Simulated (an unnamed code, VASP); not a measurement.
## One calculation of BaO, two programs

INCAR

```
PREC = Accurate
ENCUT = 520
EDIFF = 1E-7
ISMEAR = -1
SIGMA = 0.05
LREAL = False
LASPH = True
NELM = 60
ALGO = Normal
ISIF = 2
LWAVE = False
LCHARG = True
GGA = PS
LELF = True
LVHAR = True
NBANDS = 15
```

KPOINTS

```
Automatic mesh
0
Gamma
  8 8 8
```

The input POSCAR:

```
BaO
1.0
    0.0000000000      2.7500000000      2.7500000000
    2.7500000000      0.0000000000      2.7500000000
    2.7500000000      2.7500000000      0.0000000000
Ba O
1 1
Direct
    0.0000000000      0.0000000000      0.0000000000
    0.5000000000      0.5000000000      0.5000000000
```

The input input.yaml:

```yaml
crystal:
  lattice:
    - [0.0, 2.75, 2.75]
    - [2.75, 0.0, 2.75]
    - [2.75, 2.75, 0.0]
  atoms:
    - { symbol: Ba, position: [0.0, 0.0, 0.0] }
    - { symbol: O, position: [0.5, 0.5, 0.5] }
hamiltonian:
  xc: pbesol
  pseudopotentials: { kind: paw }
kpoints:
  mp_grid: { grid: [8, 8, 8] }
scf:
  occupations: { method: fermi_dirac, width: 0.05 }
output:
  forces: true
  stress: true
  eigenvalues: true
```

Alike in both runs: task single point; functional PBEsol; k mesh 8 × 8 × 8; occupations fermi-dirac, width 0.05 eV; no spin polarisation.

|  | VASP | unnamed code |
| --- | --- | --- |
| version | VASP 6.6.1 | unnamed code |
| potentials or method | VASP PAW PBE potentials, release 64 (Ba_sv, O) | unnamed-code PAW |
| plane-wave cutoff (eV) | 520 | 420 |
| valence electrons in the cell | 16 | 16 |

VASP gave:

- gap on the k mesh at the Fermi level (eV): 1.79
- least direct gap on the mesh (eV): 1.79
- pressure (GPa): 1.4

**Question.** Estimate the unnamed code's values.

**Answer.** gap on the k mesh at the Fermi level (eV): 1.86; least direct gap on the mesh (eV): 1.86; pressure (GPa): -0.4.

Caveats: spin-orbit coupling is left out, which moves the levels of the heavy elements; the PAW data sets were made with another functional, which shifts forces and pressure a little (VASP); the pressure holds a Pulay correction of +0.3 GPa for the finite cutoff (unnamed code); the PAW data sets come from PBE, with cores solved anew for the run's functional, which leaves a small shift of forces and pressure (unnamed code). A k mesh can miss the band edges. Expect the measured gap to be larger: semilocal functionals such as PBEsol lack the derivative discontinuity.

Time and hardware:

|  | VASP | unnamed code |
| --- | --- | --- |
| wall time | not given | 0.78 s |
| run on | 1 core | 2 threads |
| processor | AMD EPYC 7R43 (Zen 3) | AMD EPYC 7R43 (Zen 3) |
| launch command | `mpirun -np 1 vasp_std > vasp.out` | `dft run input.yaml --threads 2 --pin off --max-ram 5632MiB --backend cpu --events-out ev --progress --plain --runs-dir out` |

Each time is that of a single run on a shared host, so it is rough. A time includes anything else that the run computed. The unnamed code was a development build.
